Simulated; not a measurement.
The system is Mo2N.

```
Mo N
1.0
     1.44078    0.83184    5.00210
    -1.44078    0.83184    5.00210
     0.00000   -1.66367    5.00210
Mo N
2 1
Cartesian
  0.0000 0.0000 11.3614
  0.0000 0.0000 3.6449
  0.0000 0.0000 0.0000
```

The cell comes from a database or a generator and needn't be the stable form of this composition.

Base run:

- Program: an electronic-structure code
- Functional: PBEsol
- Potentials or basis: all-electron LAPW, scalar-relativistic
- Cutoff: 311 eV
- Density cutoff: 1243 eV
- Basis error allowed: 0.002 eV/atom
- k mesh: 11 × 11 × 11
- Occupations: fermi-dirac, width 0.05 eV
- Spin: no spin polarisation
- Hubbard terms: Mo d U = 6 eV

Its results: band gap on the k mesh none (metal or under the smearing width); pressure -4.7 GPa; largest force 0.258 eV/Å.

Question: The run is repeated on the same cell with these changes: hubbard terms from Mo d U = 6 eV to Mo d U = 4 eV. What comes out?

Answer: Band gap on the k mesh none (metal or under the smearing width); pressure -6.2 GPa; largest force 0.226 eV/Å.

Caveats: U is the effective U less J, on atomic orbitals that reach past the spheres; U without spin polarisation on a metal has little footing.

Not every run made on this cell is shown here.

Of two timed runs behind this (inputs of 3 atoms), the shorter took 48 s of wall time and the longer 53 s, on 2 threads of Arm Neoverse V1. Launch command: `dft run input.yaml --threads 2 --pin off --max-ram 8192MiB --backend cpu --events-out ev --progress --plain --runs-dir out`. The hosts were shared, so the times are rough. The program was a development build.
